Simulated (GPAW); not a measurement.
Wanted: an ASE script for a GPAW 26.7.0 run.

```yaml
Task: relaxation of cell and atoms
Functional: PBEsol
Potentials_or_basis: PAW data sets generated in the run's folder for this functional
Cutoff: 600 eV
Basis: pw
k_mesh: 9 × 9 × 9
Occupations: fermi-dirac, width 0.05 eV
Spin: no spin polarisation
Target_pressure: 20 GPa
Maxiter: 150
Optimizer: BFGS
Fmax: 0.02 eV/Å
Max_steps: 60
Target_pressure: 20 GPa
Convergence: density=1e-05 forces=0.0001
```

The system is AlPt.

```
CELL_PARAMETERS angstrom
3.09155 0.00000 0.00000
0.00000 3.09155 0.00000
0.00000 0.00000 3.09155
ATOMIC_POSITIONS crystal
Pt 0.50000 0.50000 0.50000
Al 0.00000 0.00000 0.00000
```

Measurements of this composition are mostly on another form, of space group No. 198.

The input as run:

run.py

```python
from ase import Atoms
from ase.filters import FrechetCellFilter
from ase.io import write
from ase.optimize import BFGS
from ase.units import GPa
from gpaw import GPAW, PW, setup_paths

setup_paths.insert(0, '.')

atoms = Atoms(['Pt', 'Al'],
              cell=[[3.091546, 0.0, 0.0],
                    [0.0, 3.091546, 0.0],
                    [0.0, 0.0, 3.091546]],
              scaled_positions=[[0.5, 0.5, 0.5],
                                [0.0, 0.0, 0.0]],
              pbc=True)

calc = GPAW(mode=PW(600),
            xc='PBEsol',
            kpts={'size': (9, 9, 9), 'gamma': True},
            occupations={'name': 'fermi-dirac', 'width': 0.05},
            nbands=20,
            convergence={'density': 1e-05, 'forces': 0.0001},
            maxiter=150,
            txt='gpaw.txt')
atoms.calc = calc
opt = BFGS(FrechetCellFilter(atoms, scalar_pressure=20 * GPa), trajectory='relax.traj', logfile='-')
done = opt.run(fmax=0.02, steps=60)
calc.write('gs.gpw')
write('result.traj', atoms)
print('Converged:', done)
print('Cell:', atoms.cell.cellpar().round(4))
print('Volume:', round(atoms.get_volume(), 4))
print(atoms.get_scaled_positions().round(5))
```

Potentials or basis: PAW data sets generated in the run's folder for this functional, pw.

Run with:

```bash
$ gpaw-setup -f PBEsol Al Pt
$ OMP_NUM_THREADS=1 python run.py
```

Results of the run:

```yaml
Relaxed_volume: 13.25 Å³/atom
Relaxed_cell: a = 2.981 Å, b = 2.981 Å, c = 2.981 Å, α = 90.00°, β = 90.00°, γ = 90.00°
Space_group_after_relaxing_to_0.05_Å: Pm-3m (No. 221)
Energy_change_on_relaxing_the_enthalpy_is_what_falls: +57.9 meV/atom
Ionic_steps: 4
Pressure_after_relaxing: 19.8 GPa
Band_gap_on_the_k_mesh: none (metal or under the smearing width)
```

Caveat: the real-space grid changes only in steps as the cell moves.

It took 34 s on 1 thread of Intel(R) Xeon(R) 6975P-C (Granite Rapids) (shared host), peak memory 0.18 GiB.
